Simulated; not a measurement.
# Ni3Ge: how the k-point mesh moves the results

All numbers below come from DFT PBE, scalar-relativistic, plane waves, PAW.

```yaml
crystal:
  lattice:
    - [3.49213, 0.03304, 0.01335]
    - [0.03304, 3.51891, -0.03450]
    - [0.01335, -0.03450, 3.51994]
  atoms:
    - { symbol: Ni, position: [0.47395, 0.02326, 0.51244] }
    - { symbol: Ni, position: [0.97756, 0.46256, 0.49582] }
    - { symbol: Ni, position: [0.46633, 0.50021, 0.96366] }
    - { symbol: Ge, position: [0.99678, 0.02759, 0.99531] }
```

```json
{
 "plane-wave cutoff": "420 eV",
 "occupation rule": "Gaussian smearing, 0.1 eV",
 "spin treatment": "unpolarised"
}
```

The atoms are held and the k-point mesh is swept. Energies are extrapolated to zero smearing and count from the reference run, 8×8×8. The cell was strained and its atoms displaced at random, so that forces don't vanish. The meshes are Γ-centred. Pressure is positive in compression.

Times are rough; the reference took 35 s on 1 thread of Intel(R) Xeon(R) Platinum 8259CL CPU @ 2.50GHz (Skylake/Cascade Lake) (shared host), peak memory 0.64 GiB.

**Question.** Tried: 1×1×1, 2×2×2, 4×4×4, 6×6×6, 8×8×8. From which k-point mesh on does the energy per atom stay within 100, 10 and 1 meV of the reference?

**Answer.** 2×2×2 for 100 meV, 4×4×4 for 10 meV, 6×6×6 for 1 meV. The reference itself isn't shown to be converged. At 4×4×4, where the energy is within 10 meV, force components still miss by up to 0.053 eV/Å, where the largest force is 2.628 eV/Å.

```csv
mesh,ΔE (meV/atom),P (GPa),largest change of a force component (eV/Å),irreducible points,wall time (s)
1×1×1,2488,44.17,4.426,1,1.2
2×2×2,-11.7,16.28,0.347,8,1.5
4×4×4,-4.31,19.24,0.053,36,5.6
6×6×6,-0.25,19.20,0.007,112,15
8×8×8,0.00,19.16,0.000,260,35
```